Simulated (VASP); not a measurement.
The system is TaF3.

```
Ta F
1.0
     3.90120    0.00000    0.00000
     0.00000    3.90120    0.00000
     0.00000    0.00000    3.90120
Ta F
1 3
Direct
  0.00000 0.00000 0.00000
  0.00000 0.00000 0.50000
  0.00000 0.50000 0.00000
  0.50000 0.00000 0.00000
```

Base run:

| Quantity | Value |
| --- | --- |
| Program | VASP 6.6.1 |
| Functional | PBEsol |
| Potentials or basis | VASP PAW PBE potentials, release 64 (Ta_pv, F) |
| Cutoff | 520 eV |
| k mesh | 7 × 7 × 7 |
| Occupations | fermi-dirac, width 0.05 eV |
| Spin | no spin polarisation |

Its results: band gap on the k mesh none (metal or under the smearing width); pressure 21.1 GPa.

Question: The run is repeated on the same cell with these changes: functional from PBEsol to PBE; occupations from fermi-dirac, width 0.05 eV to gaussian, width 0.016 eV. What comes out?

Answer: Band gap on the k mesh none (metal or under the smearing width); pressure 26.1 GPa.

Caveats: so large a pressure means that the cell lies far from this level's equilibrium, or that cutoff or potentials fall short; the potentials were made for another functional, which shifts forces and pressure (some runs).

Not every run made on this cell is shown here.

Wall-clock times with 4 atoms in the input: PBE single point, 31 s on one MPI rank of Intel Xeon Platinum 8259CL (Skylake/Cascade Lake); PBEsol single point, 34 s on one MPI rank of Intel Xeon Platinum 8375C (Ice Lake). Launch command: `mpirun -np 1 vasp_std > vasp.out`. Each time covers all that its run computed. The hosts were shared with other jobs, which can slow a run.
